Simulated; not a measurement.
HgF2: the effect of functional

The system is HgF2.

```
Hg F
1.0
     0.00000    2.78834    2.78834
     2.78834    0.00000    2.78834
     2.78834    2.78834    0.00000
Hg F
1 2
Direct
  0.00000 0.00000 0.00000
  0.75000 0.75000 0.75000
  0.25000 0.25000 0.25000
```

The cell isn't the ideal one: volume scaled by 1.02.

Alike in all runs:

```yaml
Program: an electronic-structure code
Task: single point
Potentials_or_basis: built-in PAW
Cutoff: "420 eV (not typed: the program's choice for these potentials)"
k_mesh: 8 × 8 × 8
Occupations: fermi-dirac, width 0.05 eV
Spin: no spin polarisation
```

```tsv
functional	gap on the mesh (eV)	pressure (GPa)
LDA	0.70	-6.8
PBE	0.94	3.4
PBEsol	?	?
```

What does the run with functional PBEsol give?

gap on the mesh 0.80 eV; pressure -2.0 GPa.

Caveats: spin-orbit coupling is left out, which moves the levels of the heavy elements; the PAW data sets come from PBE, with cores solved anew for the run's functional, which leaves a small shift of forces and pressure (some runs).

Wall time of the runs with 3 atoms in the input: LDA single point, 1.4 s; PBE single point, 1.4 s; PBEsol single point, 2 s. They ran on 2 threads of Arm Neoverse N1. This isn't a like-for-like benchmark. The hosts were shared with other jobs. The program was a development build.
